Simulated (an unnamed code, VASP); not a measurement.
# Cross-check of GaP between VASP and the unnamed code, part 2 of 2

One calculation is typed for both programs; each brings its own data sets. How far apart do they land? The cell is taken from a series of runs on this material, whose earlier steps may have relaxed, scaled, displaced or heated it; both programs get it as it stands.

VASP 6.6.1 and the unnamed code.

So far: The starting structure; VASP: zone-centre phonons, LDA.

## (3) the unnamed code: zone-centre phonons, LDA

Level of this step: the unnamed code beside VASP: Kohn-Sham DFT, plane waves, LDA (unnamed code).

The unnamed code runs on its PAW soft_1 files.

The same cell, functional (in two slightly different forms) and mesh now go to the unnamed code, which takes its cutoff from its data sets.

File input.yaml:

```yaml
crystal:
  lattice:
    - [0.0532589423, 2.6950505397, 2.6950505397]
    - [2.6950505397, 0.0532589423, 2.6950505397]
    - [2.6950505397, 2.6950505397, 0.0532589423]
  atoms:
    - { symbol: P, position: [0.7514872092, 0.7514872092, 0.7514872092] }
    - { symbol: Ga, position: [-0.0014872092, -0.0014872092, -0.0014872092] }
kpoints:
  mp_grid: { grid: [12, 12, 12] }
hamiltonian:
  xc: lda
  pseudopotentials: { kind: paw, paw: { folder: soft_1 }, xc_functional: pbe }
scf:
  occupations: { method: fixed }
output:
  eigenvalues: true
phonons:
  method: dfpt
  dielectric: true
  rigid_motions: translations
```

Command:

```bash
$ dft run input.yaml --threads 4 --pin off --max-ram 10240MiB --backend cpu --events-out ev --progress --plain --runs-dir out
```

Numbers of over 12 decimals in the logs are rounded to 6 here.

What it wrote:

```text
Engine: dft, x86_64-unknown-linux-gnu
Pseudopotentials: kind: paw
Pseudopotential: P, paw, valence charge 5, recommended cutoff 420 eV (normal), soft_1/P.paw
Pseudopotential: Ga, paw, valence charge 13, recommended cutoff 420 eV (normal), soft_1/Ga.paw
Functional definition: SPW92
  exchange = slater_x
  correlation = pw_c
Crystal: 2 atoms, lattice volume = 37.990 Å³
Basis set: ecut = 420 eV, 737 PW (Γ), exchange–correlation on 54×54×54 points (8 copies of the dense FFT grid, shifted against one another)
Bands: 13, of which v1, the nominal top of the filled ones, is band 9 counted from 1 (8 counted from 0)
Symmetry: 6 space group operations
k-points: 476 of 1728 (irreducible under 2 space group operations, time reversal used)
Non-local potential: P, projectors of the file, l = 0: 2, l = 1: 2, l = 2: 1
Non-local potential: Ga, projectors of the file, l = 0: 2, l = 1: 2, l = 2: 3, l = 3: 1
PAW form: soft (Blöchl's): semilocal exchange-correlation on the pseudo side does not see the compensation charge
PAW frozen core: P, regenerated for the run's functional, and the local potential with it (the file was generated under x = pbe(κ = 0.804, μ = 0.219515), c = pbe(β = 0.066725))
PAW frozen core: Ga, regenerated for the run's functional, and the local potential with it (the file was generated under x = pbe(κ = 0.804, μ = 0.219515), c = pbe(β = 0.066725))
PAW one-centre angular grid: P, 110 points (default); XC on 64 Gauss nodes
PAW one-centre angular grid: Ga, 590 points (default); XC on 64 Gauss nodes
Initial density: superposition of atomic densities (chi_scale 0.1, normalization cell, long waves kept (reshape's long-wave potential 0.00 eV rms))
Initial wavefunctions: pseudopotential atomic-orbital guess
Functional: x = slater, c = lda
SCF iter   1: F=—  HF=-4433.959480 eV  |F-HF|=—  |Δ(HF+E_count)|=         —  Δρ=4.62e-2  dr2=6.96e-1  ethr=3.10e-3  ⟨swp⟩=5.0  Hψ=33398  notcnv=0  defer=919
preconditioner: auto → none  [insulator: Δε(μ)=1.696 eV  Ē_g=15.641 eV  n_scr=14 (ndim 8)  ℏωp=25.6 eV  f_vac=0.000  ε∞_Penn≈3.7]
SCF iter   2: F=—  HF=-4433.769427 eV  |F-HF|=—  |Δ(HF+E_count)|=   1.90e-1  Δρ=2.07e-2  dr2=9.14e-2  ethr=3.10e-3  ⟨swp⟩=2.1  Hψ=11539  notcnv=0  defer=879
SCF iter   3: F=—  HF=-4433.755432 eV  |F-HF|=—  |Δ(HF+E_count)|=   1.40e-2  Δρ=5.19e-3  dr2=9.48e-3  ethr=5.08e-4  ⟨swp⟩=3.0  Hψ=11418  notcnv=0  defer=934
SCF iter   4: F=—  HF=-4433.751947 eV  |F-HF|=—  |Δ(HF+E_count)|=   3.49e-3  Δρ=2.47e-3  dr2=8.40e-4  ethr=5.27e-5  ⟨swp⟩=3.0  Hψ=12186  notcnv=0  defer=947
SCF iter   5: F=—  HF=-4433.751589 eV  |F-HF|=—  |Δ(HF+E_count)|=   3.59e-4  Δρ=5.51e-4  dr2=4.25e-5  ethr=4.66e-6  ⟨swp⟩=2.0  Hψ=11432  notcnv=0  defer=947
SCF iter   6: F=—  HF=-4433.751590 eV  |F-HF|=—  |Δ(HF+E_count)|=   1.17e-6  Δρ=3.74e-5  dr2=3.97e-7  ethr=2.36e-7  ⟨swp⟩=2.2  Hψ=7464  notcnv=0  defer=744
SCF iter   7: F=—  HF=-4433.751590 eV  |F-HF|=—  |Δ(HF+E_count)|=   1.80e-8  Δρ=6.87e-6  dr2=2.01e-8  ethr=2.21e-9  ⟨swp⟩=2.3  Hψ=10833  notcnv=0  defer=422
SCF iter   8: F=—  HF=-4433.751590 eV  |F-HF|=—  |Δ(HF+E_count)|=   7.68e-9  Δρ=1.62e-6  dr2=5.21e-10  ethr=1.12e-10  ⟨swp⟩=2.0  Hψ=7790  notcnv=0  defer=422
SCF iter   9: F=-4433.751590 eV  HF=-4433.751590 eV  |F-HF|=4.55e-12  |Δ(HF+E_count)|=  9.82e-11  Δρ=1.96e-7  dr2=6.57e-12  ethr=1.00e-12  ⟨swp⟩=9.1  Hψ=44353  notcnv=0
SCF 1 converged in 9 iterations: F = -4433.751590 eV  dr2 = 6.57e-12
  greatest PAW one-centre occupation: 0.994 electrons in one spin orbital (limit 2), on the Ga atom at site 1 (counted from 0), in its partial waves of l = 2
NSCF: frozen V_eff on 5 k-points
DFPT response loops at Γ: preconditioner auto → none (the input reference at scf.mixing.eps_inf says where Resta's filter doesn't serve); β = 0.50; Broyden in place of MSR1
── the response to a field inside a basis, on 12×12×12 k-points: an SCF that follows is theirs, and a resumed run solves both again ──
Bands: 10, of which v1, the nominal top of the filled ones, is band 9 counted from 1 (8 counted from 0)
k-points: 182 of 1728 (time reversal used)
Initial density: handed on by an earlier stage of this run
Initial wavefunctions: pseudopotential atomic-orbital guess (no wavefunctions were taken with the density)
Eigensolver: Dense (182 Hₖ)
SCF iter   1: F=—  HF=-4433.750918 eV  |F-HF|=—  |Δ(HF+E_count)|=         —  Δρ=1.36e-4  dr2=2.48e-6  ethr=1.00e-1
preconditioner: auto → none  [insulator: Δε(μ)=1.322 eV  Ē_g=13.371 eV  n_scr=14 (ndim 8)  ℏωp=25.6 eV  f_vac=0.002  ε∞_Penn≈4.7]
SCF iter   2: F=—  HF=-4433.750918 eV  |F-HF|=—  |Δ(HF+E_count)|=   8.09e-7  Δρ=1.01e-4  dr2=1.54e-6  ethr=1.38e-8
SCF iter   3: F=—  HF=-4433.750918 eV  |F-HF|=—  |Δ(HF+E_count)|=   2.56e-7  Δρ=2.64e-5  dr2=2.41e-7  ethr=8.54e-9
SCF iter   4: F=-4433.750917 eV  HF=-4433.750917 eV  |F-HF|=1.83e-9  |Δ(HF+E_count)|=   3.03e-7  Δρ=3.21e-6  dr2=2.59e-9  ethr=1.34e-9
SCF 1 converged in 4 iterations: F = -4433.750917 eV  dr2 = 2.59e-9
DFPT response loops at Γ: mixed as the last ones told, above
WARN: field response: ε∞ stands inside a basis, on 12×12×12 points; the force constants stand on the 12×12×12 k-mesh, whose period is 13.37 times the interband length at k = (0.0000, 0.0000, 0.0000), direct gap 1.970 eV, under 14: take them and everything formed from them as unconverged, and compare with a denser kpoints.mp_grid
SCF converged after 9 iterations
Free energy (F): -4433.751590 eV
Harris-Foulkes:  -4433.751590 eV  (|F-HF|=4.55e-12)
Internal energy: -4433.751590 eV  (E = F + TS)
E sigma→0 (E₀):  -4433.751590 eV
Fermi energy:    7.747106 eV
--- Per-component energies (eV) ---
  E_band       = -52.745262
  E_kinetic    = 183.149284
  E_local      = -1637.967531  (includes V_loc(G=0)·N_el)
  E_nonlocal   = -57.103638
  E_hartree    = 998.666414
  E_xc         = -136.468860
  E_vxc        = -119.247951  (∫ρ·V_xc dr)
  E_paw        = -2445.121423  (= ΣΔE_a)
  E_vpaw       = -418.908113  (= ΣTr[D̂ρ^β])
  E_aug_tail   = -0.000209  (compensation charges beyond the density's cutoff)
  E_ewald      = -1340.751460
  E_core_change = 1.845833  (= ΣΔE_core)
  E_smearing   = -0.000000  (= −TS)
  E_closure    = 0.000000  (closes the sum)
  Σ components = -4433.751590   (vs F -4433.751590, Δ=0.00e0)
--- Band table (eV; the first three rows and the last of 476) ---
  k-point 0: bands = [... 5 lower, -5.3584, 7.4675, 7.7471, 7.7471, 9.7169, 11.2642, 11.5470, 11.5470]
  k-point 1: bands = [... 5 lower, -5.2581, 6.7915, 7.3837, 7.6151, 10.0918, 11.4825, 11.7337, 11.8009]
  k-point 2: bands = [... 5 lower, -4.9645, 5.2316, 7.0883, 7.3090, 10.0673, 11.8479, 12.1310, 12.8917]
  k-point 475: bands = [... 5 lower, -3.2008, 0.4928, 6.5905, 6.5905, 9.6712, 12.4232, 12.4232, 15.9704]
--- Phonons (Γ-DFPT): 2 representative perturbations + reference, on 476 of 1728 k-points (Σ response iterations 6) ---
  k mesh reduced under 2 symmetry operations, with k and −k counted as one. Each operation leaves every solved perturbation unchanged. A smaller set is not considered because the run solves the response to a homogeneous field
  ASR residual: 1.220e-4 → 0.000e0 eV/Å²; symmetrization residual: 2.812e-6 eV/Å²
  ASR residual per site (eV/Å²): 7.23e-5 1.22e-4
  Γ frequencies (cm⁻¹): 0.00 0.00 0.00 373.51 380.97 380.97
  ε∞ (high-frequency dielectric tensor):
       10.478823     0.142161     0.142161
        0.142161    10.478823     0.142161
        0.142161     0.142161    10.478823
  ε⁰ (static dielectric tensor: ions relaxed, cell fixed):
       12.167488     0.219686     0.219686
        0.219686    12.167488     0.219686
        0.219686     0.219686    12.167488
  ε⁰ − ε∞ (ionic part):
        1.688665     0.077525     0.077525
        0.077525     1.688665     0.077525
        0.077525     0.077525     1.688665
  softest optical mode at Γ: 373.51 cm⁻¹; the repairs (sum rule, projections) moved no ω² at Γ by more than (0.97 cm⁻¹)²
  Born effective charges Z* (e; rows j = field, columns β = displacement):
    site 0:
        -1.99969   -0.03202   -0.03202
        -0.03202   -1.99969   -0.03202
        -0.03202   -0.03202   -1.99969
    site 1:
         1.99969    0.03202    0.03202
         0.03202    1.99969    0.03202
         0.03202    0.03202    1.99969
  Z* charge neutrality: 5.155e-3 e pre-enforcement
  solved inside a basis spanned on kpoints, on 12×12×12 k-points, its susceptibility summed on 16×16×16: ε∞ is read to err by 4.8e-2, Z* by 2.1e-2 e (field_mesh: kpoints solves on kpoints); Z* is corrected for what the basis lacks
  optical modes at Γ without the LO–TO term, one row a degenerate level:
      ω (cm⁻¹)  modes    IR ((D/Å)²/amu)
        373.51      1             4.5816
        380.97      2             8.3299
  optical modes at Γ + LO–TO along q̂ = [1.0000, 0.0000, 0.0000]:
      ω (cm⁻¹)  modes    IR ((D/Å)²/amu)
        375.79      1             4.4748
        380.97      1             4.1649
        408.03      1             4.2717
  optical modes at Γ + LO–TO along q̂ = [0.0000, 1.0000, 0.0000]:
      ω (cm⁻¹)  modes    IR ((D/Å)²/amu)
        375.79      1             4.4748
        380.97      1             4.1649
        408.03      1             4.2717
  optical modes at Γ + LO–TO along q̂ = [0.0000, 0.0000, 1.0000]:
      ω (cm⁻¹)  modes    IR ((D/Å)²/amu)
        375.79      1             4.4748
        380.97      1             4.1649
        408.03      1             4.2717
```

Wall time 22 s (4 threads of Intel Xeon 6975P-C (Granite Rapids), shared host); peak memory 1.2 GiB.

## (4) Differences

Known differences besides the potentials themselves: fixed occupations in the unnamed code, narrow Gaussian smearing in VASP; VASP's response is taken on the typed mesh, the unnamed code refines its own for the field response alone; the cutoff is 420 eV in the unnamed code and 500 eV in VASP; VASP's log shows a relativistic correction to its local exchange, the unnamed code's none. Total energies have different zeros and are not compared.

Both answers:

```csv
quantity,unnamed code,VASP,difference
ε∞ xx,10.48,10.51,-0.27 %
ε∞ yy,10.48,10.51,-0.27 %
ε∞ zz,10.48,10.51,-0.27 %
Born charge of P1 (mean of the diagonal) (e),-2.00,-2.02,+0.02
Born charge of Ga2 (mean of the diagonal) (e),2.00,2.02,-0.02
optical mode 1 (cm⁻¹),373.5,373.1,+0.11 %
optical mode 2 to 3 (cm⁻¹),381.0,380.3,+0.17 %
```

Modes are paired by rising frequency, not by their patterns, so a pair may set unlike modes beside each other; they are those without the splitting of longitudinal modes.

## (5) What came out

| Property | Result |
| --- | --- |
| r.m.s. difference of the optical zone-centre modes, each program's sorted by frequency (zone-centre phonons, LDA) | 0.57 cm⁻¹ |

What this shows: The r.m.s. difference of the optical zone-centre modes, each program's sorted by frequency is 0.57 cm⁻¹ (zone-centre phonons, LDA). Such differences can come from data sets, numerical settings and the points named under the comparisons, not from the functional's error against experiment.

[Lines on the potential files, build, host, timing and source positions are cut from VASP's logs without a mark.]

[Logs are printed without paths, hosts, clocks, repeated set-up lines and the standing remarks that a program may print on its own settings, such as how far it seeks lower states.]

[Hosts, paths, dates, database ids (printed as entryN), source tags and the programs' standing remarks are cut or masked in the printed files.]

[VASP runs that did not converge can be left out without a line of their own.]
